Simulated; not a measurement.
Runs of the program on Ge. It takes space group Cmcm (No. 63, orthorhombic). Conventional cell: a = 2.976 Å, b = 5.189 Å, c = 4.728 Å, α = 90.00°, β = 90.00°, γ = 90.00°. Ge (site symmetry m2m) is surrounded by 12 Ge at 2.92 to 2.99 Å. This isn't the form of Ge at room conditions, which is diamond.

```tsv
task	level	spin	cell	k mesh	cutoff (eV)	points for each segment of the path	atoms under strain	gap on the mesh (eV)	pressure (GPa)	relaxed volume (Å³/atom)
relaxation of cell and atoms	BLYP+D4	off	relaxed	10 × 10 × 6	420	-	-	none	0.0	22.42
band structure	r2SCAN	SOC, no magnetisation	as given	7 × 7 × 5	500	14	-	none	(a)	-
elastic constants	LDA	off	as given	7 × 7 × 5	420	-	relaxed	none	-1.3	-
relaxation of cell and atoms	revPBE+D4	off	relaxed	10 × 10 × 6	420	-	-	none	0.0	18.29
relaxation of cell and atoms	RPBE+D4	off	relaxed	10 × 10 × 6	420	-	-	none	0.0	18.18
relaxation of cell and atoms	BLYP+D3(BJ)	off	relaxed	10 × 10 × 6	420	-	-	none	0.0	19.27
phonons	LDA	off	as given	7 × 7 × 5	420	-	-	none	-	-
relaxation of cell and atoms	revPBE+D3(BJ)	off	relaxed	10 × 10 × 6	420	-	-	none	0.0	(b)
```

Alike in all rows: potentials or basis built-in PAW; smearing fermi-dirac 0.05 eV.

Question: Fill in the values left out.

Answer: (a) 2.0; (b) 18.15.

Caveats: the PAW data sets come from PBE, with cores solved anew for the run's functional, which leaves a small shift of forces and pressure; the plane-wave basis is chosen anew once the cell has moved, so the energies of steps on either side of that aren't comparable (some runs); pairwise dispersion overbinds metals, which lowers pressure and volume (some runs); the volume moved by over 15 % (some runs); elastic constants of metals need much finer meshes, so these are rough (some runs).

A k mesh can miss the band edges, and rows without SOC leave out spin-orbit coupling on Ge.

A gap of «none» marks a metal or a gap under the smearing width.

Runs at the PBE level aren't shown here.

Cost: 8 timed runs behind this took 4.7 to 47 s of wall time each (median 39 s), on 2 threads of Arm Neoverse V1 or Arm Neoverse V2. Among them: LDA phonon run, 4.7 s; BLYP+D3(BJ) cell relaxation (2 atoms), 16 s; LDA elastic-constant run (2 atoms), 37 s; revPBE+D4 cell relaxation (2 atoms), 40 s; r2SCAN band structure with spin-orbit coupling (2 atoms), 43 s; BLYP+D4 cell relaxation (2 atoms), 47 s. Each time covers all that its run computed. The hosts were shared with other jobs. The program was a development build.
